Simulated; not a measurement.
## LaBi: one input, then a changed one

The cell is COD entry 9008657, as deposited and not checked against the literature; nothing was relaxed. It differs from other determinations. The listed cell was then made from it by scaling, straining or moving an atom.

First run: DFT, PBE, PAW with the program's default frozen-core files, scalar-relativistic.

Command: `dft run input.yaml --threads 1 --pin off --max-ram 2048MiB --backend cpu --events-out ev --progress --plain --runs-dir out` The run took 17 s on 1 thread of Arm Neoverse V2 (shared host), peak memory 0.49 GiB.

```yaml
crystal:
  lattice:
    - [0.0, 3.2825, 3.2825]
    - [3.2825, 0.0, 3.2825]
    - [3.2825, 3.2825, 0.0]
  atoms:
    - { symbol: La, position: [-0.012185834, 0.012185834, 0.012185834] }
    - { symbol: Bi, position: [0.5, 0.5, 0.5] }
kpoints:
  mp_grid: { grid: [10, 10, 10] }
scf:
  occupations: { method: fermi_dirac, width: 0.03 }
hamiltonian:
  xc: pbe
  pseudopotentials: { kind: paw }
output:
  forces: true
  stress: true
  eigenvalues: true
  efg: { contact_densities: true }
  write_density: true
  write_potential: true
  elf: true
  volumetric_format: npy
```

Result: converged; pressure 2.35 GPa; largest force 0.310 eV/Å; no gap on the k mesh; 6 SCF iterations.

No spin–orbit coupling, which matters for the heavy atoms here.

The input is then changed:

```diff
@@ -11,4 +11,5 @@
 scf:
   occupations: { method: fermi_dirac, width: 0.03 }
+  convergence: { dr2_threshold: 1.0e-05 }
 hamiltonian:
   xc: pbe
@@ -19,7 +20,5 @@
   eigenvalues: true
   efg: { contact_densities: true }
-  write_density: true
-  write_potential: true
-  elf: true
-  volumetric_format: npy
+basis:
+  ecutwfc: "18.4 Ry"
```

Predict the outcome of the changed run.

It converged; energy at zero smearing +673.8 meV/atom from the first run; pressure 2.46 GPa; largest force 0.306 eV/Å; no gap on the k mesh; 6 SCF iterations.
